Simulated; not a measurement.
The system is MnPd.

```
Pd Mn
1.0
     2.87700    0.00000    0.00000
     0.00000    2.87700    0.00000
     0.00000    0.00000    3.58500
Pd Mn
1 1
Direct
  0.50000 0.50000 0.50000
  0.00000 0.00000 0.00000
```

Below is the output of the program for this cell. Logs are shortened: lines on timing, memory, paths and dates and some standing lists are left out, and cuts for length are marked.

```text
Warning: output.stress: scf.convergence.dr2_threshold = 1e-7 eV (the SCF's general default) is looser than the 2e-10 eV advised for a printed stress (1e-10 eV for each atom of the cell: 2). What an SCF threshold leaves in a stress goes as its square root, and in the free energy as the threshold itself, and one threshold admits the most on a small cell: of the crystals measured, under no hybrid functional and no lock of the moments, on runs that ended without the residual-converged pass, on stresses that held no estimate of that error, the worst erred by over 100 MPa in a component at 1e-7 eV an atom and by under 5 at 1e-10. Set scf.convergence.dr2_threshold to 2e-10 eV or tighter. The threshold is an SCF's pass mark: one that does not reach it within its budget of iterations ends unconverged, or closes short of it on a stop that the run arms, and scf.convergence.dr2_threshold's page says what that costs each kind of run
Warning: output.stress: scf.exx.energy_threshold = 1e-6 eV is looser than the 2e-8 eV advised for a stress under a hybrid functional (1e-8 eV for each atom of the cell: 2). Every SCF of the exchange loop can meet its threshold on dr2 while the loop round them stops early: no threshold on dr2 bounds what that leaves in the stress. Set scf.exx.energy_threshold to 2e-8 eV or tighter. The threshold is the loop's pass mark: a loop that does not reach it within its budget of cycles ends unconverged, and scf.exx.energy_threshold's page has the law
Warning: RAYON_NUM_THREADS=2 ignored (pool sized by the plan → 2); use --threads N
Engine: dft, aarch64-unknown-linux-gnu
Pseudopotentials: kind: paw
Pseudopotential: Pd, paw, valence charge 18, recommended cutoff 420 eV (normal), Pd.paw
Pseudopotential: Mn, paw, valence charge 15, recommended cutoff 420 eV (normal), Mn.paw
Functional definition: unnamed
  parameter a_1 = 0.25
  exchange = (1 - a_1)*pbe_x(mu = 0.12345679012345678) + a_1*exact_x
  correlation = pbe_c(beta = 0.046)
Crystal: 2 atoms, lattice volume = 29.674 Å³
Basis set: ecut = 420 eV, 575 PW (Γ), exchange–correlation on 40×40×48 points (8 copies of the dense FFT grid, shifted against one another)
Bands: 23, of which v1, the nominal top of the filled ones, is band 17 counted from 1 (16 counted from 0)
Symmetry: 16 space group operations
Space group: P4/mmm (ITA 123), of the structure as read, at distance tolerance 3.1e-5 Å
Magnetic group: BNS 123.339 (UNI 999), of the structure as read, at distance tolerance 3.1e-5 Å
k-points: 18 of 100
Non-local potential: Pd, projectors of the file, l = 0: 2, l = 1: 2, l = 2: 2, l = 3: 1
Non-local potential: Mn, projectors of the file, l = 0: 3, l = 1: 2, l = 2: 3, l = 3: 1
PAW form: soft (Blöchl's): semilocal exchange-correlation on the pseudo side does not see the compensation charge
PAW frozen core: Pd, regenerated for the run's functional, and the local potential with it (the file was generated under x = pbe(κ = 0.804, μ = 0.2195149727645171), c = pbe(β = 0.06672455060314922))
PAW frozen core: Mn, regenerated for the run's functional, and the local potential with it (the file was generated under x = pbe(κ = 0.804, μ = 0.2195149727645171), c = pbe(β = 0.06672455060314922))
PAW one-centre angular grid: Pd, 590 points (default); XC on 64 Gauss nodes
[... 110 lines left out ...]
  E_kinetic    = 816.010620
  E_local      = -3705.013568  (includes V_loc(G=0)·N_el)
  E_nonlocal   = 472.195017
  E_hartree    = 1510.907089
  E_xc         = -215.914477
  E_vxc        = -273.558493  (∫ρ·V_xc dr)
  E_exx        = -151.108916  (= α·E_x^exact, valence–valence)
  E_paw        = -4903.851699  (= ΣΔE_a)
  E_vpaw       = -521.872380  (= ΣTr[D̂ρ^β])
  E_aug_tail   = 0.000193  (compensation charges beyond the density's cutoff)
  E_ewald      = -4627.888324
  E_core_change = -0.404126  (= ΣΔE_core)
  E_smearing   = -0.002285  (= −TS)
  E_closure    = -0.000000  (closes the sum)
  Σ components = -10805.070476   (vs F -10805.070476, Δ=1.82e-12)
--- Forces (eV/Å), atoms counted from 1 ---
  atom   1  Pd     0.00000000    -0.00000000     0.00000000
  atom   2  Mn     0.00000000     0.00000000     0.00000000
  max |Σ_I F_I| component: 6.96e-29 eV/Å
--- Stress (GPa, compression-positive) ---
        4.299255       0.000000       0.000000
        0.000000       4.299255       0.000000
        0.000000       0.000000      -6.012079
  P = ⅓ Tr σ = 0.8621 GPa (8.621 kbar)
--- Band table (eV; the first three rows and the last of 36) ---
  k-point 0 ↑: bands = ["-72.4114", "-70.4663", "-37.9458", "-37.8837", "-37.8837", "-36.8587", "-36.7110", "-36.7110", "7.6547", "9.6648", "9.8825", "11.7402", "11.7402", "12.5832", "12.5960", "13.6012", "14.8200", "14.9449", "14.9449", "21.7093", "28.6153", "28.6153", "29.1748"]
  k-point 1 ↑: bands = ["-72.4112", "-70.4668", "-37.9360", "-37.8796", "-37.8796", "-36.8796", "-36.7150", "-36.7150", "8.5787", "10.0405", "10.2187", "11.9909", "11.9909", "12.1653", "12.7163", "13.3732", "14.3276", "14.3276", "14.6676", "18.3586", "30.2257", "30.2257", "32.7656"]
  k-point 2 ↑: bands = ["-72.4103", "-70.4670", "-37.9246", "-37.8754", "-37.8754", "-36.8977", "-36.7190", "-36.7190", "10.1488", "10.4703", "10.8877", "11.4022", "12.4400", "12.4400", "12.8755", "13.3483", "13.5428", "13.5428", "14.4899", "14.4941", "33.1842", "33.9755", "33.9755"]
  k-point 17 ↓: bands = ["-72.0314", "-64.6179", "-36.4642", "-36.4638", "-36.4628", "-31.6657", "-31.6649", "-31.5751", "11.5375", "11.8269", "12.0469", "14.7443", "15.1754", "16.2868", "17.2818", "19.0945", "21.8414", "22.4039", "24.4276", "25.1329", "27.2862", "28.0170", "28.4179"]
```

Q: What input gives this log?

A: Single point with PBEsol0, collinear spin, ferromagnetic start. The files as run (others can give the same):

input.yaml
```yaml
crystal:
  lattice:
    - [2.877, 0.0, 0.0]
    - [0.0, 2.877, 0.0]
    - [0.0, 0.0, 3.585]
  atoms:
    - { symbol: Pd, position: [0.5, 0.5, 0.5] }
    - { symbol: Mn, position: [0.0, 0.0, 0.0], spin: 4.0 }
hamiltonian:
  xc: { exchange: pbesol, correlation: pbesol, exx: { coeff: 0.25 } }
  pseudopotentials: { kind: paw }
magnetization:
  spin_polarized: true
kpoints:
  mp_grid: { grid: [5, 5, 4] }
scf:
  occupations: { method: fermi_dirac, width: 0.05 }
output:
  forces: true
  stress: true
  eigenvalues: true
```

Potentials or basis: built-in PAW.
Run with:
```bash
$ dft run input.yaml --threads 2 --pin off --max-ram 5632MiB --backend cpu --events-out ev --progress --plain --runs-dir out
```

Caveat: the k mesh is coarse (spacing up to 0.44 Å⁻¹), so the values aren't converged, least of all with exact exchange; the magnetic or orbital state may not be the lowest; the PAW data sets come from PBE, with cores solved anew for the run's functional, which leaves a small shift of forces and pressure; the thresholds are loose for stress.

The PBEsol0 single point behind this (2 atoms in its input) needed 26 s of wall time on 2 threads of Arm Neoverse V2, with a peak memory of 0.83 GiB. The host was shared, so the time is rough. The program was a development build.
